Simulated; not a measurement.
MnI2:

```
I Mn
1.0
     4.16000    0.00000    0.00000
    -2.08000    3.60267    0.00000
     0.00000    0.00000    6.82000
I Mn
2 1
Direct
  0.66667 0.33333 0.75000
  0.33333 0.66667 0.25000
  0.00000 0.00000 0.00000
```

Base run:

- Program: an electronic-structure code
- Functional: PBEsol
- Potentials or basis: all-electron LAPW, scalar-relativistic
- Cutoff: 190 eV (chosen from the basis error)
- Basis error allowed: 0.002 eV/atom
- k mesh: 7 × 7 × 4
- Occupations: fermi-dirac, width 0.05 eV
- Spin: collinear spin, ferromagnetic start
- Starting moments: [0.0, 0.0, 4.0] μB
- Hubbard terms: Mn d U = 8 eV

Its results: band gap on the k mesh 2.79 eV, indirect (least direct gap 3.02 eV); pressure 0.1 GPa; net moment 5.00 μB per cell; site moments I +0.00; Mn +4.85 μB; largest force 0.112 eV/Å.

Task: The run is repeated on the same cell with these changes: hubbard terms from Mn d U = 8 eV to Mn d U = 6 eV. What comes out?

Result: Band gap on the k mesh 2.79 eV, indirect (least direct gap 3.01 eV); pressure -0.4 GPa; net moment 5.00 μB per cell; site moments I +0.02; Mn +4.80 μB; largest force 0.206 eV/Å.

Caveats: the magnetic state may not be the lowest; U is the effective U less J, on atomic orbitals that reach past the spheres; spin-orbit coupling is left out, which moves the levels of the heavy elements; an odd mesh through Γ misses points on the zone boundary, where band edges often lie; the cell's inner coordinates are idealised or old, which leaves forces on the atoms; this functional lacks dispersion, which binds the layers, so the pressure and a relaxed spacing across them are unreliable; the density of states is complete only up to the lowest level of the last band computed.

Of two timed runs behind this (inputs of 3 atoms), the shorter took 12 s of wall time and the longer 14 s, on 4 threads of Intel Xeon Platinum 8259CL (Skylake/Cascade Lake). Launch command: `dft run input.yaml --threads 4 --pin off --max-ram 12288MiB --backend cpu --events-out ev --progress --plain --runs-dir out`. The hosts were shared, so the times are rough. The program was a development build.
